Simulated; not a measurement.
Input, command and steps of a relaxation.

```yaml
crystal:
  lattice:
    - [-1.9313326944, 1.9313326944, 4.4440478648]
    - [1.9313326944, -1.9313326944, 4.4440478648]
    - [1.9313326944, 1.9313326944, -4.4440478648]
  atoms:
    - { symbol: Nb, position: [0.0, 0.0, 0.0] }
    - { symbol: Ga, position: [0.5, 0.5, 0.0] }
    - { symbol: Ga, position: [0.75, 0.25, 0.5] }
    - { symbol: Ga, position: [0.25, 0.75, 0.5] }
basis:
  ecutwfc: 420
kpoints:
  mp_grid: { grid: [16, 16, 16] }
hamiltonian:
  xc: pbe
scf:
  occupations: { method: gaussian, width: 0.1 }
output:
  forces: true
  stress: true
  eigenvalues: true
relax:
  adjacent_minimum: "off"
  f_tol: 0.01
  max_steps: 30
  cell: { stress_tol: 0.1, fix: [volume] }
```

```bash
dft run input.yaml --threads 1 --pin off --max-ram 2560MiB --backend cpu --events-out ev --progress --plain --runs-dir out
```

These are results of an electronic-structure code, DFT PBE, scalar-relativistic, plane waves, PAW, not measurements.

The volume is held at 1.03 times that of the relaxed cell.

Of 4 frames 3 are shown, positions in Å and forces in eV/Å; the SCF threshold varies from step to step. Steps run on the plane waves of an earlier cell, with a Pulay correction in the pressure. The basis is chosen afresh for the last frame, the zero of the energies, and at times for earlier ones too; energy and pressure step there, also at an unchanged geometry.

```xyz
4
Lattice="-1.9313 1.9313 4.4440 1.9313 -1.9313 4.4440 1.9313 1.9313 -4.4440" Properties=species:S:1:pos:R:3:forces:R:3 pbc="T T T" step=1 free_energy_over_end_meV_per_atom=0.01 pressure_GPa=-3.35
Nb    0.0000    0.0000    0.0000    0.0000    0.0000    0.0000
Ga    0.0000    0.0000    4.4440    0.0000    0.0000    0.0000
Ga    0.0000    1.9313    2.2220    0.0000    0.0000    0.0000
Ga    1.9313    0.0000    2.2220    0.0000    0.0000    0.0000
4
Lattice="-1.9297 1.9297 4.4515 1.9297 -1.9297 4.4515 1.9297 1.9297 -4.4515" Properties=species:S:1:pos:R:3:forces:R:3 pbc="T T T" step=2 free_energy_over_end_meV_per_atom=0.01 pressure_GPa=-3.34
Nb    0.0000    0.0000    0.0000    0.0000    0.0000    0.0000
Ga    0.0000    0.0000    4.4515    0.0000    0.0000    0.0000
Ga    0.0000    1.9297    2.2257    0.0000    0.0000    0.0000
Ga    1.9297    0.0000    2.2257    0.0000    0.0000    0.0000
4
Lattice="-1.9304 1.9304 4.4482 1.9304 -1.9304 4.4482 1.9304 1.9304 -4.4482" Properties=species:S:1:pos:R:3:forces:R:3 pbc="T T T" step=4 free_energy_over_end_meV_per_atom=0.00 pressure_GPa=-3.34
Nb    0.0000    0.0000    0.0000    0.0000    0.0000    0.0000
Ga    0.0000    0.0000    4.4482    0.0000    0.0000    0.0000
Ga    0.0000    1.9304    2.2241    0.0000    0.0000    0.0000
Ga    1.9304    0.0000    2.2241    0.0000    0.0000    0.0000
```

It took 3 min on 1 thread of Arm Neoverse V1, with other jobs on the host, peak memory 0.79 GiB.